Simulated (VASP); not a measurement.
Crystal: SiP2.

```
P Si
1.0
     5.68100    0.00000    0.00000
     0.00000    5.68100    0.00000
     0.00000    0.00000    5.68100
P Si
8 4
Direct
  0.39047 0.10953 0.89047
  0.10953 0.89047 0.39047
  0.89047 0.39047 0.10953
  0.60953 0.60953 0.60953
  0.60953 0.89047 0.10953
  0.89047 0.10953 0.60953
  0.10953 0.60953 0.89047
  0.39047 0.39047 0.39047
  0.00000 0.50000 0.50000
  0.50000 0.50000 0.00000
  0.50000 0.00000 0.50000
  0.00000 0.00000 0.00000
```

| Property | Result |
| --- | --- |
| Program | VASP 6.6.1 |
| Task | single point |
| Functional | PBE |
| Potentials or basis | VASP PAW PBE potentials, release 64 (P, Si) |
| Cutoff | 520 eV |
| k mesh | 5 × 5 × 5 |
| Occupations | fermi-dirac, width 0.05 eV |
| Spin | no spin polarisation |

On this cell: pressure 3.7 GPa; largest force 0.006 eV/Å; band gap on the k mesh none (metal or under the smearing width).

The same run follows on a disturbed copy (atoms moved at random, drawn with an rms of 0.05 Å):

```
P Si
1.0
     5.68100    0.00000    0.00000
     0.00000    5.68100    0.00000
     0.00000    0.00000    5.68100
P Si
8 4
Direct
  0.39676 0.11044 0.87925
  0.10633 0.89109 0.39092
  0.88311 0.39104 0.10953
  0.60386 0.61204 0.60584
  0.60605 0.89180 0.10162
  0.89273 0.11378 0.61104
  0.11037 0.61116 0.88925
  0.39617 0.38802 0.38930
  0.99539 0.50418 0.48973
  0.49699 0.49961 0.01229
  0.49730 0.99432 0.49943
  0.00875 0.99640 0.00341
```

Problem. What changes?

Solution. The energy (extrapolated to zero smearing) moves by +11.8 meV/atom; pressure 4.0 GPa; largest force 0.863 eV/Å; band gap on the k mesh none (metal or under the smearing width).

Forces on the atoms (eV/Å):
```
P   -0.468  0.154  0.530
P    0.151  0.145  0.044
P    0.579  0.013 -0.351
P    0.408 -0.176  0.437
P    0.405 -0.092  0.402
P   -0.239 -0.141 -0.046
P   -0.198 -0.335  0.035
P   -0.685 -0.074  0.151
Si   0.141 -0.122  0.406
Si  -0.036  0.174 -0.845
Si   0.278  0.200 -0.475
Si  -0.335  0.255 -0.288
```

Stress tensor (GPa, compression positive):
```
 3.48 -0.37  0.55
-0.37  4.17 -0.05
 0.55 -0.05  4.44
```

Timing: of two timed runs behind this (PBE single point; inputs of 12 atoms), the shorter needed 44 s of wall time and the longer 3.5 min, on one MPI rank of Intel Xeon 6975P-C (Granite Rapids). Launch command: `mpirun -np 1 vasp_std > vasp.out`. The hosts were shared with other jobs, which can slow a run.
